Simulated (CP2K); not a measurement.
MnAu:

```xyz
4
Lattice="6.4155 0.0000 0.0000 0.0000 3.2078 0.0000 0.0000 0.0000 3.2078" Properties=species:S:1:pos:R:3 pbc="T T T"
Au    0.0000    0.0000    0.0000
Au    3.2078    0.0000    0.0000
Mn    1.6039    1.6039    1.6039
Mn    4.8116    1.6039    1.6039
```

The cell comes from a database or a generator and needn't be the stable form of this composition.

Base run:

| Quantity | Value |
| --- | --- |
| Program | CP2K 2026.2 |
| Functional | PBE |
| Potentials or basis | GTH_POTENTIALS Au GTH-PBE-q11, Mn GTH-PBE-q15; DZVP-MOLOPT-SR-GTH basis |
| Density cutoff | 6803 eV |
| k mesh | 3 × 6 × 6 |
| Occupations | fermi-dirac, width 0.05 eV |
| Spin | collinear spin, antiferromagnetic start |
| Starting moments | [0.0, 0.0, 4.0, -4.0] μB |

Its results: band gap on the k mesh none (metal or under the smearing width); pressure 3.7 GPa; net moment 0.00 μB per cell.

Question: The run is repeated on the same cell with these changes: spin from collinear spin, antiferromagnetic start to collinear spin, zero start; moments at the start from [0.0, 0.0, 4.0, -4.0] to [0.0, 0.0, 0.0, 0.0]. What comes out?

Answer: Band gap on the k mesh none (metal or under the smearing width); pressure -14.4 GPa; net moment 0.00 μB per cell.

Caveats: the basis of atomic orbitals isn't converged, which shifts pressures, moduli and gaps.

Cost: of two timed runs behind this (PBE single point; inputs of 4 atoms), the shorter took 80 s of wall time and the longer 2.3 min, on one thread of Arm Neoverse V2. Launch command: `OMP_NUM_THREADS=1 cp2k.psmp -i mnau_scf.inp -o mnau_scf.out`. The hosts were shared, so the times are rough.
